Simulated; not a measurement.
BaAlGeH, DFT, LDA, all-electron LAPW, scalar-relativistic, run on 2 threads of Arm Neoverse V2 on a shared host.

The geometry is COD entry 4302558, unchecked; take it as a test cell.

Command: `dft run input.yaml --threads 2 --pin off --max-ram 6144MiB --backend cpu --events-out ev --progress --plain --runs-dir out`

```yaml
crystal:
  lattice:
    - [4.34484, 0.0, 0.0]
    - [-2.17242, 3.7627418154, 0.0]
    - [0.0, 0.0, 5.21606]
  atoms:
    - { symbol: Ba, position: [0.0, 0.0, 0.0] }
    - { symbol: Al, position: [0.6666666667, 0.3333333333, 0.5395] }
    - { symbol: Ge, position: [0.3333333333, 0.6666666667, 0.4551] }
    - { symbol: H, position: [0.6666666667, 0.3333333333, 0.8703] }
kpoints:
  mp_grid: { grid: [5, 5, 4] }
scf:
  occupations: { method: fermi_dirac, width: 0.08 }
hamiltonian:
  xc: lda
  pseudopotentials: { kind: all_electron, lapw: { basis_error: 0.001 } }
output:
  forces: true
  stress: true
md:
  timestep: 0.5
  n_steps: 30
  ensemble: nvt_langevin
  temperature: 300
  initial_velocities: maxwell_boltzmann
  seed: 942639
```

Task: How large is the problem that the program sets up?

Result: 51 irreducible k-points, 1107 plane waves at Γ, 38 bands.

Task: About how long does it take, and how much memory does it use?

Result: 9.7 min of wall time for 123 SCF iterations, with a peak of 0.61 GiB. Times on shared machines scatter by tens of per cent.
